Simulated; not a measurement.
## Barrier of one jump, H in GaP

Level of theory: DFT PBE, scalar-relativistic, plane waves, PAW. Settings: 420 eV cutoff, 2×3×3 k-mesh, shifted by half a step, Gaussian smearing of 0.02 eV, no spin polarisation.

Host crystal, relaxed:

```xyz
4
Lattice="3.8811 0.0000 0.0000 -1.9405 3.3611 0.0000 0.0000 0.0000 6.3938" Properties=species:S:1:pos:R:3 pbc="T T T"
Ga    1.9405    1.1204    3.1966
Ga    0.0000    2.2408   -0.0003
P     1.9405    1.1204    5.5885
P     0.0000    2.2408    2.3916
```

In a supercell of 12 host sites with charge +1, interstitial H hops to an equivalent place, moving 1.05 Å between the relaxed ends. Climbing-image nudged elastic band at fixed cell with images 0 (start) to 6 (end), the path measured over all atoms, converged to 0.05 eV/Å; the order of the saddle wasn't checked, and the small cell leaves errors of about a tenth of an eV. Zero-point motion and tunnelling, which matter for H, are left out.

Supercell rows in host cell vectors: 0 0 1; -2 -1 0; 1 -1 0. H was set at (0.000, 0.000, 0.179) of the host cell.

At the relaxed start H has 1 P at 1.44 Å.

How high is the barrier, and where does the atom pass?

0.36 eV at image 3, where H has 1 Ga at 1.83 Å, 2 P at 1.86 Å, 2 Ga at 3.00 Å, 2 Ga at 3.06 Å, 1 P at 3.16 Å. An image lies below the start, so the start isn't the lowest place along this path.

Cost: 1 run of about 14 core-minutes, on Arm Neoverse V1 (shared hosts).